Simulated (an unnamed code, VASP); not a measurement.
## TiAl3 in VASP and in the unnamed code

```
CELL_PARAMETERS angstrom
3.94834 0.00000 0.00000
0.00000 3.94834 0.00000
0.00000 0.00000 3.94834
ATOMIC_POSITIONS crystal
Ti 0.00000 0.00000 0.00000
Al 0.50000 0.50000 0.00000
Al 0.50000 0.00000 0.50000
Al 0.00000 0.50000 0.50000
```

The cell comes from a database or a generator and needn't be the stable form of this composition.

Alike in both runs: functional PBEsol; k mesh 10 × 10 × 10; occupations gaussian, width 0.1 eV; no spin polarisation.

The unnamed code relaxed the structure, and its values are those at the end. VASP's run is a single point on that final structure, the one shown.

|  | VASP | unnamed code |
| --- | --- | --- |
| version | VASP 6.6.1 | unnamed code |
| potentials or method | VASP PAW PBE potentials, release 64 (Ti_sv, Al) | scalar-relativistic, plane waves, PAW |
| plane-wave cutoff (eV) | 520 | 420 |
| valence electrons in the cell | 21 | 21 |

|  | VASP | unnamed code | unnamed code less VASP |
| --- | --- | --- | --- |
| gap on the k mesh at the Fermi level (eV) | none | none | - |
| pressure (GPa) | 0.1 | 0.0 | -0.12 |

A gap of «none» marks a metal or a gap that the smearing closes. The functional is the same, so the differences come from potentials, cutoffs and numerics.

Caveats: the PAW data sets were made with another functional, which shifts forces and pressure a little (VASP).

Cost of the runs:

- unnamed code: 7.2 s of wall time on 1 thread of an Intel Xeon 6975P-C (Granite Rapids), started by `dft run input.yaml --threads 1 --pin off --max-ram 2560MiB --backend cpu --events-out ev --progress --plain --runs-dir out`.

Each run was timed once on a host shared with other jobs, which can slow it. The unnamed code's time covers its whole relaxation, of 4 steps. The unnamed code was a development build. These times show the scale of the cost.
